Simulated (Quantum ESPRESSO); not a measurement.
# TiSi (Amm2) in Quantum ESPRESSO: a series of runs

The runs below take TiSi through band structure, single point, equation of state, with PBEsol, LDA.

Everything below comes from runs of Quantum ESPRESSO 7.5. Logs are shortened: lines on timing, memory, paths and dates and some standing lists are left out, and cuts for length are marked.

## (1) Starting point

The structure is orthorhombic, space group Amm2 (No. 38). The conventional cell has a = 3.799 Å, b = 3.613 Å, c = 4.279 Å, α = 90.00°, β = 90.00°, γ = 90.00°. Around Ti (site symmetry mm2) lie 8 Si at 2.62 to 2.90 Å and 4 Ti at 2.80 Å. Around Si (site symmetry mm2) lie 8 Ti at 2.62 to 2.90 Å and 4 Si at 2.80 Å.

The cell comes from a database or a generator and needn't be the stable form of this composition.

## (2) Band structure, PBEsol

pw.in

```
&CONTROL
  calculation = 'scf'
  prefix = 'pwscf'
  outdir = './tmp'
  pseudo_dir = './pseudo'
  tprnfor = .true.
  tstress = .true.
  disk_io = 'low'
/
&SYSTEM
  ibrav = 0
  celldm(1) = 8
  nat = 2
  ntyp = 2
  ecutwfc = 45
  ecutrho = 360
  nbnd = 14
  occupations = 'smearing'
  smearing = 'fd'
  degauss = 0.00367493
/
&ELECTRONS
  conv_thr = 4d-10
  electron_maxstep = 120
  mixing_beta = 0.5
/
ATOMIC_SPECIES
Ti    47.8670 ti_pbesol_v1.4.uspp.F.UPF
Si    28.0850 si_pbesol_v1.uspp.F.UPF
CELL_PARAMETERS alat
  0.8973716464276   0.0000000000000   0.0000000000000
  0.0000000000000   0.4267703150229   0.5053791423551
  0.0000000000000  -0.4267703150229   0.5053791423551
ATOMIC_POSITIONS crystal
Ti     0.0000000000    0.0448360000    0.0448360000
Si     0.5000000000    0.5566640000    0.5566640000
K_POINTS automatic
7 10 10 0 0 0
```

bands.in

```
&CONTROL
  calculation = 'bands'
  prefix = 'pwscf'
  outdir = './tmp'
  pseudo_dir = './pseudo'
  disk_io = 'low'
  verbosity = 'high'
/
&SYSTEM
  ibrav = 0
  celldm(1) = 8
  nat = 2
  ntyp = 2
  ecutwfc = 45
  ecutrho = 360
  nbnd = 14
  occupations = 'smearing'
  smearing = 'fd'
  degauss = 0.00367493
/
&ELECTRONS
  conv_thr = 1d-08
  electron_maxstep = 120
  mixing_beta = 0.5
  diago_full_acc = .true.
  startingwfc = 'random'
/
ATOMIC_SPECIES
Ti    47.8670 ti_pbesol_v1.4.uspp.F.UPF
Si    28.0850 si_pbesol_v1.uspp.F.UPF
CELL_PARAMETERS alat
  0.8973716464276   0.0000000000000   0.0000000000000
  0.0000000000000   0.4267703150229   0.5053791423551
  0.0000000000000  -0.4267703150229   0.5053791423551
ATOMIC_POSITIONS crystal
Ti     0.0000000000    0.0448360000    0.0448360000
Si     0.5000000000    0.5566640000    0.5566640000
K_POINTS crystal
60
 0.0000000000  0.0000000000  0.0000000000 1
 0.0000000000  0.0611823389 -0.0611823389 1
 0.0000000000  0.1223646777 -0.1223646777 1
 0.0000000000  0.1835470166 -0.1835470166 1
 0.0000000000  0.2447293554 -0.2447293554 1
 0.0000000000  0.3059116943 -0.3059116943 1
 0.0000000000  0.3670940332 -0.3670940332 1
 0.0000000000  0.4282763720 -0.4282763720 1
 0.0000000000  0.3212072790 -0.4462072790 1
 0.0000000000  0.2141381860 -0.4641381860 1
 0.0000000000  0.1070690930 -0.4820690930 1
 0.0000000000  0.0000000000 -0.5000000000 1
-0.1666666667  0.0000000000 -0.5000000000 1
-0.3333333333  0.0000000000 -0.5000000000 1
-0.5000000000  0.0000000000 -0.5000000000 1
-0.5000000000  0.1070690930 -0.4820690930 1
-0.5000000000  0.2141381860 -0.4641381860 1
-0.5000000000  0.3212072790 -0.4462072790 1
-0.5000000000  0.4282763720 -0.4282763720 1
-0.5000000000  0.3670940332 -0.3670940332 1
-0.5000000000  0.3059116943 -0.3059116943 1
-0.5000000000  0.2447293554 -0.2447293554 1
-0.5000000000  0.1835470166 -0.1835470166 1
-0.5000000000  0.1223646777 -0.1223646777 1
-0.5000000000  0.0611823389 -0.0611823389 1
-0.5000000000  0.0000000000  0.0000000000 1
-0.3750000000  0.0000000000  0.0000000000 1
-0.2500000000  0.0000000000  0.0000000000 1
-0.1250000000  0.0000000000  0.0000000000 1
 0.0000000000  0.0000000000  0.0000000000 1
 0.0000000000 -0.0625000000 -0.0625000000 1
 0.0000000000 -0.1250000000 -0.1250000000 1
 0.0000000000 -0.1875000000 -0.1875000000 1
 0.0000000000 -0.2500000000 -0.2500000000 1
 0.0000000000 -0.3125000000 -0.3125000000 1
 0.0000000000 -0.3750000000 -0.3750000000 1
 0.0000000000 -0.4375000000 -0.4375000000 1
 0.0000000000 -0.5000000000 -0.5000000000 1
 0.0000000000 -0.4282763720 -0.5717236280 1
-0.1250000000 -0.4282763720 -0.5717236280 1
-0.2500000000 -0.4282763720 -0.5717236280 1
-0.3750000000 -0.4282763720 -0.5717236280 1
-0.5000000000 -0.4282763720 -0.5717236280 1
-0.5000000000 -0.5000000000 -0.5000000000 1
-0.4000000000 -0.5000000000 -0.5000000000 1
-0.3000000000 -0.5000000000 -0.5000000000 1
-0.2000000000 -0.5000000000 -0.5000000000 1
-0.1000000000 -0.5000000000 -0.5000000000 1
 0.0000000000 -0.5000000000 -0.5000000000 1
-0.5000000000  0.0000000000  0.0000000000 1
-0.5000000000 -0.0500000000 -0.0500000000 1
-0.5000000000 -0.1000000000 -0.1000000000 1
-0.5000000000 -0.1500000000 -0.1500000000 1
-0.5000000000 -0.2000000000 -0.2000000000 1
-0.5000000000 -0.2500000000 -0.2500000000 1
-0.5000000000 -0.3000000000 -0.3000000000 1
-0.5000000000 -0.3500000000 -0.3500000000 1
-0.5000000000 -0.4000000000 -0.4000000000 1
-0.5000000000 -0.4500000000 -0.4500000000 1
-0.5000000000 -0.5000000000 -0.5000000000 1
```

Potentials or basis: GBRV 1.5 PBEsol.

Started as:

```console
$ OMP_NUM_THREADS=1 mpirun -n 2 pw.x -nk 2 -in pw.in > pw.out
$ OMP_NUM_THREADS=1 mpirun -n 2 pw.x -nk 2 -in bands.in > bands.out
```

pw.out:

```text
This program is part of the open-source Quantum ESPRESSO suite
     for quantum simulation of materials; please cite
         "P. Giannozzi et al., J. Phys.:Condens. Matter 21 395502 (2009);
         "P. Giannozzi et al., J. Phys.:Condens. Matter 29 465901 (2017);
         "P. Giannozzi et al., J. Chem. Phys. 152 154105 (2020);
     in publications or presentations arising from this work. More details at

     Message from routine setup:
     using ibrav=0 with symmetry is DISCOURAGED, use correct ibrav instead

     K-points division:     npool     =       2
     Subspace diagonalization in iterative solution of the eigenvalue problem:
     a serial algorithm will be used

     G-vector sticks info
     --------------------
     sticks:   dense  smooth     PW     G-vecs:    dense   smooth      PW
     Sum        1077     549    177                22795     8089    1497

     Using Slab Decomposition

     bravais-lattice index     =            0
     lattice parameter (alat)  =       8.0000  a.u.
     unit-cell volume          =     198.1909 (a.u.)^3
     number of atoms/cell      =            2
     number of atomic types    =            2
     number of electrons       =        16.00
     number of Kohn-Sham states=           14
     kinetic-energy cutoff     =      45.0000  Ry
     charge density cutoff     =     360.0000  Ry
     scf convergence threshold =      4.0E-10
     mixing beta               =       0.5000
     number of iterations used =            8  plain     mixing
     Exchange-correlation= SLA  PW   PSX  PSC
                           (   1   4  10   8   0   0   0)

     celldm(1)=   8.000000  celldm(2)=   0.000000  celldm(3)=   0.000000
     celldm(4)=   0.000000  celldm(5)=   0.000000  celldm(6)=   0.000000

     crystal axes: (cart. coord. in units of alat)
               a(1) = (   0.897372   0.000000   0.000000 )
               a(2) = (   0.000000   0.426770   0.505379 )
               a(3) = (   0.000000  -0.426770   0.505379 )

     reciprocal axes: (cart. coord. in units 2 pi/alat)
               b(1) = (  1.114365  0.000000 -0.000000 )
               b(2) = ( -0.000000  1.171590  0.989356 )
               b(3) = (  0.000000 -1.171590  0.989356 )

     PseudoPot. # 1 for Ti read from file:
     ti_pbesol_v1.4.uspp.F.UPF
     Pseudo is Ultrasoft + core correction, Zval = 12.0
     Generated by new atomic code, or converted to UPF format
     Using radial grid of  851 points,  6 beta functions with:
                l(1) =   0
                l(2) =   0
                l(3) =   1
                l(4) =   1
                l(5) =   2
                l(6) =   2
     Q(r) pseudized with  6 coefficients,  rinner =    1.000   1.000   1.000
                                                       1.000   1.000

     PseudoPot. # 2 for Si read from file:
     si_pbesol_v1.uspp.F.UPF
     Pseudo is Ultrasoft + core correction, Zval =  4.0
     Generated by new atomic code, or converted to UPF format
     Using radial grid of  899 points,  6 beta functions with:
                l(1) =   0
                l(2) =   0
                l(3) =   1
                l(4) =   1
                l(5) =   2
                l(6) =   2
     Q(r) pseudized with  8 coefficients,  rinner =    0.900   0.900   0.900
                                                       0.900   0.900

     atomic species   valence    mass     pseudopotential
     Ti               12.00    47.86700     Ti( 1.00)
     Si                4.00    28.08500     Si( 1.00)

      4 Sym. Ops. (no inversion) found

   Cartesian axes

     site n.     atom                  positions (alat units)
         1        Ti     tau(   1) = (   0.0000000  -0.0000000   0.0453184  )
         2        Si     tau(   2) = (   0.4486858   0.0000000   0.5626527  )

     number of k points=   124  Fermi-Dirac smearing, width (Ry)=  0.0037

     Number of k-points >= 100: set verbosity='high' to print them.

     Dense  grid:    22795 G-vectors     FFT dimensions: (  45,  32,  32)

     Smooth grid:     8089 G-vectors     FFT dimensions: (  32,  24,  24)

     Check: negative core charge=   -0.000009

     Initial potential from superposition of free atoms

     starting charge      14.9993, renormalised to      16.0000

     negative rho (up, down):  1.351E-03 0.000E+00
     Starting wfcs are   14 randomized atomic wfcs

     Self-consistent Calculation

     iteration #  1     ecut=    45.00 Ry     beta= 0.50
     Davidson diagonalization with overlap
     ethr =  1.00E-02,  avg # of iterations =  3.8

     negative rho (up, down):  1.466E-03 0.000E+00

     total energy              =    -128.67423713 Ry
     estimated scf accuracy    <       0.35205377 Ry

     iteration #  2     ecut=    45.00 Ry     beta= 0.50
     Davidson diagonalization with overlap
     ethr =  2.20E-03,  avg # of iterations =  2.5

     negative rho (up, down):  9.652E-04 0.000E+00

     total energy              =    -128.72244729 Ry
     estimated scf accuracy    <       0.36206072 Ry

     iteration #  3     ecut=    45.00 Ry     beta= 0.50
     Davidson diagonalization with overlap
     ethr =  2.20E-03,  avg # of iterations =  1.5

     negative rho (up, down):  7.932E-04 0.000E+00

     total energy              =    -128.79353445 Ry
     estimated scf accuracy    <       0.01205910 Ry

     iteration #  4     ecut=    45.00 Ry     beta= 0.50
     Davidson diagonalization with overlap
     ethr =  7.54E-05,  avg # of iterations =  2.7

     negative rho (up, down):  6.695E-04 0.000E+00

     total energy              =    -128.79580574 Ry
     estimated scf accuracy    <       0.00020704 Ry

     iteration #  5     ecut=    45.00 Ry     beta= 0.50
     Davidson diagonalization with overlap
     ethr =  1.29E-06,  avg # of iterations =  4.2

     negative rho (up, down):  6.286E-04 0.000E+00

     total energy              =    -128.79585274 Ry
     estimated scf accuracy    <       0.00001390 Ry

     iteration #  6     ecut=    45.00 Ry     beta= 0.50
     Davidson diagonalization with overlap
     ethr =  8.69E-08,  avg # of iterations =  2.4

     negative rho (up, down):  6.241E-04 0.000E+00

     total energy              =    -128.79585493 Ry
     estimated scf accuracy    <       0.00000060 Ry

     iteration #  7     ecut=    45.00 Ry     beta= 0.50
     Davidson diagonalization with overlap
     ethr =  3.76E-09,  avg # of iterations =  2.9

     negative rho (up, down):  6.237E-04 0.000E+00

     total energy              =    -128.79585517 Ry
     estimated scf accuracy    <       0.00000018 Ry

     iteration #  8     ecut=    45.00 Ry     beta= 0.50
     Davidson diagonalization with overlap
     ethr =  1.12E-09,  avg # of iterations =  2.0

     negative rho (up, down):  6.237E-04 0.000E+00

     total energy              =    -128.79585522 Ry
     estimated scf accuracy    <       0.00000002 Ry

     iteration #  9     ecut=    45.00 Ry     beta= 0.50
     Davidson diagonalization with overlap
     ethr =  1.22E-10,  avg # of iterations =  1.9

     negative rho (up, down):  6.237E-04 0.000E+00

     total energy              =    -128.79585522 Ry
     estimated scf accuracy    <          4.0E-10 Ry

     iteration # 10     ecut=    45.00 Ry     beta= 0.50
     Davidson diagonalization with overlap
     ethr =  2.53E-12,  avg # of iterations =  3.4

     negative rho (up, down):  6.237E-04 0.000E+00

     End of self-consistent calculation

     Number of k-points >= 100: set verbosity='high' to print the bands.

     the Fermi energy is    13.1340 ev

!    total energy              =    -128.79585522 Ry
     estimated scf accuracy    <          4.1E-11 Ry
     smearing contrib. (-TS)   =      -0.00063997 Ry
     internal energy E=F+TS    =    -128.79521525 Ry

     The total energy is F=E-TS. E is the sum of the following terms:
     one-electron contribution =     -46.46103673 Ry
     hartree contribution      =      29.96505529 Ry
     xc contribution           =     -22.31067562 Ry
     ewald contribution        =     -89.98855820 Ry

     convergence has been achieved in  10 iterations

     negative rho (up, down):  6.237E-04 0.000E+00

     Forces acting on atoms (cartesian axes, Ry/au):

     atom    1 type  1   force =     0.00000000    0.00000000    0.00162627
     atom    2 type  2   force =     0.00000000   -0.00000000   -0.00162627

     Total force =     0.002300     Total SCF correction =     0.000000

     Computing stress (Cartesian axis) and pressure

     negative rho (up, down):  6.237E-04 0.000E+00
          total   stress  (Ry/bohr**3)                   (kbar)     P=      -45.10
  -0.00026108   0.00000000   0.00000000          -38.41        0.00        0.00
   0.00000000  -0.00028868   0.00000000            0.00      -42.47        0.00
   0.00000000   0.00000000  -0.00036997            0.00        0.00      -54.42

=------------------------------------------------------------------------------=
   JOB DONE.
=------------------------------------------------------------------------------=
```

Wall time 17 s (2 MPI ranks of Arm Neoverse V2, shared host); peak memory 0.2 GiB.

What came out:

* Free energy: -1752.3569 eV
* Pressure: -4.5 GPa
* Largest force: 0.042 eV/Å
* Band gap on the k mesh: none (metal or under the smearing width)

Forces on the atoms (eV/Å):
```
Ti   0.000  0.000  0.042
Si   0.000  0.000 -0.042
```

Levels at the corners of the path, in eV from the Fermi level:
| point | band 6 | band 7 | band 8 | band 9 | band 10 | band 11 |
| --- | --- | --- | --- | --- | --- | --- |
| Γ | -2.34 | -1.55 | -1.02 | 1.68 | 2.39 | 2.86 |
| X | -3.61 | -2.82 | -0.74 | -0.63 | -0.02 | 3.49 |
| S | -6.23 | -2.76 | -0.82 | 1.75 | 2.34 | 4.30 |
| R | -4.68 | -2.54 | -1.68 | 1.46 | 1.83 | 1.90 |
| A | -4.59 | -3.59 | -1.88 | 1.90 | 2.12 | 2.65 |
| Z | -6.41 | -0.72 | 0.61 | 0.65 | 1.76 | 2.95 |
| Γ | -2.34 | -1.55 | -1.02 | 1.68 | 2.39 | 2.86 |
| Y | -3.75 | -1.31 | -1.25 | -0.81 | -0.21 | 2.97 |
| X1 | -3.61 | -2.82 | -0.74 | -0.63 | -0.02 | 3.49 |
| A1 | -4.59 | -3.59 | -1.88 | 1.90 | 2.12 | 2.65 |
| T | -3.75 | -3.21 | -3.14 | 2.17 | 2.51 | 2.82 |
| Y | -3.75 | -1.31 | -1.25 | -0.81 | -0.21 | 2.97 |
| Z | -6.41 | -0.72 | 0.61 | 0.65 | 1.76 | 2.95 |
| T | -3.75 | -3.21 | -3.14 | 2.17 | 2.51 | 2.82 |

(Continued in part 2 of 2.)
